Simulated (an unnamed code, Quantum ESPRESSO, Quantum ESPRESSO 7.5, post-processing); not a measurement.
# Nb(100), 5 layers against a metal electrode

How does the Fermi level of Nb(100), 5 layers move as charge is added against a counter-electrode?

Main program and level: Quantum ESPRESSO 7.5; plane-wave DFT, PBEsol, GBRV ultrasoft pseudopotentials (geometry by the unnamed code with PAW datasets; geometry under PBE).

Experimental background.

“Anisotropic work function of elemental crystals” (2019, arxiv:1902.07811) quotes from earlier work for Nb (clean (100) face): work function (clean (100) face) 3.97 eV.

Most raw output is cut from this account.

**1. The starting structure**

The cell holds 5 atoms: 5 Nb. Its edges and angles: a = 3.300 Å, b = 3.300 Å, c = 21.600 Å, α = 90.0°, β = 90.0°, γ = 90.0°. It derives from Nb. Vacuum lies along c.

**2. Relaxation with the unnamed code**

The geometry comes first, from a plane-wave PAW code, so that the later runs on this slab share one structure.

The input, input.yaml:

```yaml
crystal:
  lattice:
    - [3.3, 0.0, 0.0]
    - [0.0, 3.3, 0.0]
    - [0.0, 0.0, 21.6]
  atoms:
    - { symbol: Nb, position: [0.0, 0.0, 0.3472222222] }
    - { symbol: Nb, position: [0.5, 0.5, 0.4236111111] }
    - { symbol: Nb, position: [0.0, 0.0, 0.5] }
    - { symbol: Nb, position: [0.5, 0.5, 0.5763888889] }
    - { symbol: Nb, position: [0.0, 0.0, 0.6527777778] }
kpoints:
  mp_grid: { grid: [8, 8, 1] }
hamiltonian:
  xc: pbe
scf:
  occupations: { method: fermi_dirac, width: 0.1 }
  convergence: { dr2_threshold: 1.0e-08 }
efield:
  axis: 3
  dipole_correction: true
  ramp_position: 0.97
  ramp_width: 0.04
relax:
  f_tol: 0.01
  constraints: [{ sites: [0, 1, 2] }]
output:
  write_potential: true
  write_density: true
  volumetric_format: npy
```

Run with:

```
$ dft run input.yaml --threads 4 --pin off --max-ram 8192MiB --backend cpu --events-out ev --progress --plain --runs-dir out
```

Elapsed: 15 s, on 4 threads of Arm Neoverse V1, shared host; peak memory 0.55 GiB; 57 s of CPU time.

The steps of the relaxation:

```
step  energy less that of the first step (eV)  largest force component (eV/Å)
   1                                   0.0000                          1.2108
   2                                  -0.0630                          1.2553
   3                                  -0.1320                          0.2004
   4                                  -0.1337                          0.0938
   5                                  -0.1349                          0.0059
```

Forces are held to the 8 operations that the run works with; a distortion that breaks them can't arise in this run.

The atoms that moved most (Å):

```
atom     dx     dy      dz  length
 Nb5  0.000  0.000  -0.166   0.166
 Nb4  0.000  0.000   0.045   0.045
```

Final coordinates:

```xyz
5
Lattice="3.3000 0.0000 0.0000 0.0000 3.3000 0.0000 0.0000 0.0000 21.6000" Properties=species:S:1:pos:R:3
Nb    0.0000    0.0000    7.5000
Nb    1.6500    1.6500    9.1500
Nb    0.0000    0.0000   10.8000
Nb    1.6500    1.6500   12.4947
Nb    0.0000    0.0000   13.9344
```

The relaxation lowers the energy by 27 meV an atom. Held were the atoms numbered 1, 2 and 3; the forces quoted are those on the free ones.

This step gave:

| Item | Value |
| --- | --- |
| free energy | -22758.2006 eV |
| energy at zero smearing | -22758.1006 eV |
| smearing term TS | 0.2000 eV |
| Fermi energy | 4.772 eV |
| symmetry operations | 8 |
| work function of the upper face | 3.585 eV |
| work function of the lower face | 3.730 eV |
| dipole along the normal | 0.008709 e·Å |

**3. Self-consistent run: charge -0.0327 e**

ESM with bc3 puts vacuum below and a metal electrode at the cell's upper end, z = c/2, which holds the counter charge and sets the zero of potential. tot_charge counts missing electrons, so a negative value adds electrons. The energies and forces that the log prints for charged cells are not used here.

Level of this step: plane-wave DFT, PBEsol, GBRV ultrasoft pseudopotentials (Quantum ESPRESSO 7.5).

The input, q0.in:

```
&control
  prefix = 'q0'
  outdir = './out'
  pseudo_dir = './pseudo'
  calculation = 'scf'
  tprnfor = .true.
/
&system
  ibrav = 0
  nat = 5
  ntyp = 1
  ecutwfc = 40
  ecutrho = 200
  occupations = 'smearing'
  smearing = 'mv'
  degauss = 0.02
  assume_isolated = 'esm'
  esm_bc = 'bc3'
  tot_charge = -0.0327
/
&electrons
  conv_thr = 1e-08
  mixing_beta = 0.4
  electron_maxstep = 120
  mixing_mode = 'local-TF'
/
ATOMIC_SPECIES
  Nb  92.9064  nb_pbesol_v1.uspp.F.UPF
CELL_PARAMETERS angstrom
  3.30000000000000 0.00000000000000 0.00000000000000
  0.00000000000000 3.30000000000000 0.00000000000000
  0.00000000000000 0.00000000000000 21.60000000000000
ATOMIC_POSITIONS crystal
  Nb  0.000000000000 0.000000000000 -0.125795192274
  Nb  0.500000000000 0.500000000000 -0.049406303374
  Nb  0.000000000000 0.000000000000 0.026982585526
  Nb  0.500000000000 0.500000000000 0.105443151406
  Nb  -0.000000000000 0.000000000000 0.172091488570
K_POINTS automatic
  8 8 1 0 0 0
```

Run with:

```
$ OMP_NUM_THREADS=1 mpirun -n 4 pw.x -nk 4 -in q0.in > q0.out
```

Read from the output:

```
Fermi energy                                                   : -1.208 eV
vacuum line at the lower end of the cell, over the Fermi level : 3.833 eV
slope of the potential above                                   : -0.5442 eV/Å
vacuum line at the upper end of the cell, over the Fermi level : 1.207 eV
```

The potential energy, planar mean oscillates, so the rows of the table below give means over windows of 1.69 Å about each position, cut where the curve ends. Its maxima inside the range that stand out by 2 % of the span (Å: eV): -1.9: -6.41, -0.2: -6.51, 1.5: -5.82, 3.0: -10.4, 6.2: 3.35. Its minima: -2.7: -21.5, -1.0: -21.0, 0.6: -21.3, 2.2: -21.2, 3.7: -21.7.

Electrostatic potential energy of an electron; zero at the Fermi level. Potential energy, planar mean against z; means over each step:

z (Å), potential energy, planar mean (eV) and a bar from the least value:
```
    -9.96        3.8 ##############################
    -8.27        3.8 ##############################
    -6.58        3.8 ##############################
    -4.89        3.2 #############################
    -3.20      -10.5 #######
    -1.51      -13.7 ##
     0.18      -13.8 ##
     1.87      -13.5 ##
     3.56      -14.8 
     5.25        1.5 ##########################
     6.94        3.2 #############################
     8.63        2.4 ############################
    10.32        1.6 ##########################
```

By routine:

```csv
routine,calls
PWSCF,1
electrons,1
c_bands,46
cegterg,184
h_psi,1777
fftw,53564
vloc_psi,1777
mix_rho,46
sum_band,46
calbec,1977
ffts,5622
add_vuspsi,1777
s_psi,1777
h_psi:calbec,1777
```

The run needed 46 iterations to bring the estimated error under 1e-08 Ry.

Inside the slab this potential holds the local part of the pseudopotentials, which can be repulsive at the nuclei; only its value in the vacuum has a meaning of its own.

Gauss's law asks for a slope of 180.95 q/A = -0.543 eV/Å in the gap; the run gives -0.544.

**4. SCF with pw.x: charge -0.0163 e**

The charge is stepped; where the run before has converged, its density is the start.

q1.in, as its differences from the input of step 3:

```diff
@@ -1,3 +1,3 @@
 &control
-  prefix = 'q0'
+  prefix = 'q1'
   outdir = './out'
@@ -18,3 +18,3 @@
   esm_bc = 'bc3'
-  tot_charge = -0.0327
+  tot_charge = -0.0163
 /
@@ -25,2 +25,3 @@
   mixing_mode = 'local-TF'
+  startingpot = 'file'
 /
```

Run with:

```
$ cp -r out/q0.save out/q1.save
$ OMP_NUM_THREADS=1 mpirun -n 4 pw.x -nk 4 -in q1.in > q1.out
```

Read from the output:

| Quantity | Value |
| --- | --- |
| Fermi energy | -2.416 eV |
| vacuum line at the lower end of the cell, over the Fermi level | 3.831 eV |
| slope of the potential above | -0.2715 eV/Å |
| vacuum line at the upper end of the cell, over the Fermi level | 2.415 eV |

The electrode's potential over the Fermi level goes from 1.207 to 2.415 eV, the far face's from 3.833 to 3.831 eV.

**5. Ground state**

q2.in, as its differences from the input of step 4:

```diff
@@ -1,3 +1,3 @@
 &control
-  prefix = 'q1'
+  prefix = 'q2'
   outdir = './out'
@@ -18,3 +18,3 @@
   esm_bc = 'bc3'
-  tot_charge = -0.0163
+  tot_charge = 0.0
 /
```

Run with:

```
$ cp -r out/q1.save out/q2.save
$ OMP_NUM_THREADS=1 mpirun -n 4 pw.x -nk 4 -in q2.in > q2.out
```

Numbers from this step:

| Property | Result |
| --- | --- |
| Fermi energy | -3.697 eV |
| vacuum line at the lower end of the cell, over the Fermi level | 3.832 eV |
| slope of the potential above | 1.55e-4 eV/Å |
| vacuum line at the upper end of the cell, over the Fermi level | 3.697 eV |

The run needed 38 iterations to bring the estimated error under 1e-08 Ry.

The electrode's potential over the Fermi level goes from 2.415 to 3.697 eV, the far face's from 3.831 to 3.832 eV.

**6. Self-consistent run: charge 0.0163 e**

q3.in, as its differences from the input of step 5:

```diff
@@ -1,3 +1,3 @@
 &control
-  prefix = 'q2'
+  prefix = 'q3'
   outdir = './out'
@@ -18,3 +18,3 @@
   esm_bc = 'bc3'
-  tot_charge = 0.0
+  tot_charge = 0.0163
 /
```

Run with:

```
$ cp -r out/q2.save out/q3.save
$ OMP_NUM_THREADS=1 mpirun -n 4 pw.x -nk 4 -in q3.in > q3.out
```

Read from the output:

```
Fermi energy                                                   : -5.031 eV
slope of the potential above                                   : 0.2720 eV/Å
vacuum line at the upper end of the cell, over the Fermi level : 5.032 eV
```

The electrode's potential over the Fermi level goes from 3.697 to 5.032 eV, the far face's from 3.832 to 3.832 eV.

**7. Ground state: charge 0.0327 e**

q4.in, as its differences from the input of step 6:

```diff
@@ -1,3 +1,3 @@
 &control
-  prefix = 'q3'
+  prefix = 'q4'
   outdir = './out'
@@ -18,3 +18,3 @@
   esm_bc = 'bc3'
-  tot_charge = 0.0163
+  tot_charge = 0.0327
 /
```

Run with:

```
$ cp -r out/q3.save out/q4.save
$ OMP_NUM_THREADS=1 mpirun -n 4 pw.x -nk 4 -in q4.in > q4.out
```

Read from the output:

```
Fermi energy                                                   : -6.417 eV
vacuum line at the lower end of the cell, over the Fermi level : 3.836 eV
slope of the potential above                                   : 0.5455 eV/Å
vacuum line at the upper end of the cell, over the Fermi level : 6.418 eV
```

The electrode's potential over the Fermi level goes from 5.032 to 6.418 eV, the far face's from 3.832 to 3.836 eV.

**8. Ground state: charge 0.0653 e**

q5.in, as its differences from the input of step 7:

```diff
@@ -1,3 +1,3 @@
 &control
-  prefix = 'q4'
+  prefix = 'q5'
   outdir = './out'
@@ -18,3 +18,3 @@
   esm_bc = 'bc3'
-  tot_charge = 0.0327
+  tot_charge = 0.0653
 /
```

Run with:

```
$ cp -r out/q4.save out/q5.save
$ OMP_NUM_THREADS=1 mpirun -n 4 pw.x -nk 4 -in q5.in > q5.out
```

Numbers from this step:

* Fermi energy: -9.262 eV
* vacuum line at the lower end of the cell, over the Fermi level: 3.839 eV
* slope of the potential above: 1.089 eV/Å
* vacuum line at the upper end of the cell, over the Fermi level: 9.265 eV

The electrode's potential over the Fermi level goes from 6.418 to 9.265 eV, the far face's from 3.836 to 3.839 eV.

Gauss's law asks for a slope of 180.95 q/A = 1.085 eV/Å in the gap; the run gives 1.089.

Each curve counts from the Fermi level of its own run.

The potential energy (potential at -0.0327 e) oscillates, so the rows of the table below give means over windows of 1.69 Å about each position, cut where the curve ends. Its maxima inside the range that stand out by 2 % of the span (Å: eV): -1.9: -6.41, -0.2: -6.51, 1.5: -5.82, 3.0: -10.4, 6.2: 3.35. Its minima: -2.7: -21.5, -1.0: -21.0, 0.6: -21.3, 2.2: -21.2, 3.7: -21.7.

The runs together. Table of potential energy by z; means over each step:

```csv
z (Å),potential at -0.0327 e (eV),potential at -0.0163 e (eV),potential at 0 e (eV),potential at 0.0163 e (eV),potential at 0.0327 e (eV),potential at 0.0653 e (eV)
-9.96,3.83,3.83,3.83,3.83,3.84,3.84
-8.27,3.83,3.83,3.83,3.83,3.84,3.84
-6.58,3.81,3.81,3.81,3.81,3.82,3.82
-4.89,3.20,3.20,3.20,3.20,3.20,3.21
-3.20,-10.5,-10.5,-10.4,-10.5,-10.4,-10.4
-1.51,-13.7,-13.7,-13.7,-13.7,-13.7,-13.7
0.18,-13.8,-13.8,-13.8,-13.8,-13.8,-13.8
1.87,-13.5,-13.5,-13.5,-13.5,-13.5,-13.5
3.56,-14.8,-14.8,-14.8,-14.8,-14.8,-14.8
5.25,1.50,1.48,1.48,1.49,1.52,1.60
6.94,3.16,3.37,3.63,3.94,4.29,5.06
8.63,2.37,3.00,3.70,4.44,5.24,6.91
10.32,1.60,2.61,3.70,4.84,6.03,8.49
```

**9. Potential against charge, and the capacitance**

This step gave:

* mean capacitance (straight-line fit): 1.783 μF/cm²
* effective gap ε₀/C: 4.966 Å

The electrode's potential less the Fermi level by charge of the slab:

| charge of the slab (1e13 e/cm²) | electrode's potential less the Fermi level (eV) |
| --- | --- |
| -3.00 | 1.21 |
| -1.50 | 2.42 |
| 0.00 | 3.70 |
| 1.50 | 5.03 |
| 3.00 | 6.42 |
| 6.00 | 9.27 |

The differential capacitance by charge of the slab:

| charge of the slab (1e13 e/cm²) | differential capacitance (μF/cm²) |
| --- | --- |
| -2.25 | 2.00 |
| -0.75 | 1.87 |
| 0.75 | 1.80 |
| 2.25 | 1.74 |
| 4.50 | 1.68 |

**10. SCF with pw.x: constant Fermi level -4.5 eV**

GC-SCF turns the question round: the Fermi level is set (gcscf_mu, against the electrode) and the charge is found.

mu0.in, as its differences from the input of step 8:

```diff
@@ -1,3 +1,3 @@
 &control
-  prefix = 'q5'
+  prefix = 'mu0'
   outdir = './out'
@@ -18,10 +18,14 @@
   esm_bc = 'bc3'
-  tot_charge = 0.0653
+  lgcscf = .true.
+  gcscf_mu = -4.5
+  gcscf_conv_thr = 0.001
 /
 &electrons
-  conv_thr = 1e-08
-  mixing_beta = 0.4
-  electron_maxstep = 120
-  mixing_mode = 'local-TF'
-  startingpot = 'file'
+  conv_thr = 1e-09
+  mixing_beta = 0.2
+  electron_maxstep = 160
+  mixing_mode = 'TF'
+  diagonalization = 'rmm-davidson'
+  diago_rmm_conv = .false.
+  diago_full_acc = .true.
 /
```

Run with:

```
$ OMP_NUM_THREADS=1 mpirun -n 4 pw.x -nk 4 -in mu0.in > mu0.out
```

Read from the output:

| Item | Value |
| --- | --- |
| Fermi energy | -4.5 eV |
| charge found by GC-SCF | 0.009882 e |
| vacuum line at the lower end of the cell, over the Fermi level | 3.836 eV |
| slope of the potential above | 0.1649 eV/Å |
| vacuum line at the upper end of the cell, over the Fermi level | 4.500 eV |

The potential energy, planar mean oscillates, so the rows of the table below give means over windows of 1.68 Å about each position, cut where the curve ends. Its maxima inside the range that stand out by 2 % of the span (Å: eV): -1.9: -6.40, -0.2: -6.50, 1.5: -5.82, 3.0: -10.4. Its minima: -2.7: -21.5, -1.0: -21.0, 0.6: -21.3, 2.2: -21.2, 3.7: -21.7.

Electrostatic potential energy of an electron; zero at the Fermi level. Table of potential energy, planar mean by z; means over each step:

```
z (Å)  potential energy, planar mean (eV)
-9.96                                3.84
-8.28                                3.84
-6.60                                3.82
-4.92                                3.25
-3.24                               -9.98
-1.56                               -13.8
 0.12                               -13.8
 1.80                               -13.4
 3.48                               -15.3
 5.16                               0.948
 6.84                                3.78
 8.52                                4.12
10.20                                4.37
```

Gauss's law asks for a slope of 180.95 q/A = 0.164 eV/Å in the gap; the run gives 0.165.

**11. Self-consistent run: constant Fermi level -5.5 eV**

mu1.in, as its differences from the input of step 10:

```diff
@@ -1,3 +1,3 @@
 &control
-  prefix = 'mu0'
+  prefix = 'mu1'
   outdir = './out'
@@ -19,3 +19,3 @@
   lgcscf = .true.
-  gcscf_mu = -4.5
+  gcscf_mu = -5.5
   gcscf_conv_thr = 0.001
```

Run with:

```
$ OMP_NUM_THREADS=1 mpirun -n 4 pw.x -nk 4 -in mu1.in > mu1.out
```

This step gave:

| Item | Value |
| --- | --- |
| Fermi energy | -5.500 eV |
| charge found by GC-SCF | 0.02188 e |
| vacuum line at the lower end of the cell, over the Fermi level | 3.840 eV |
| slope of the potential above | 0.3651 eV/Å |
| vacuum line at the upper end of the cell, over the Fermi level | 5.501 eV |

Gauss's law asks for a slope of 180.95 q/A = 0.364 eV/Å in the gap; the run gives 0.365.

[end of part 1 of 2]

[Logs are printed without paths, hosts, clocks, repeated set-up lines and the standing remarks that a program may print on its own settings, such as how far it seeks lower states.]

[Hosts, paths, dates, database ids (printed as entryN), source tags and the programs' standing remarks are cut or masked in the printed files.]

[Maps of the electrostatic potential energy from the unnamed code leave out the sawtooth potential of an applied field or a dipole correction, so their vacuum need not be flat; planar profiles and work functions include it.]
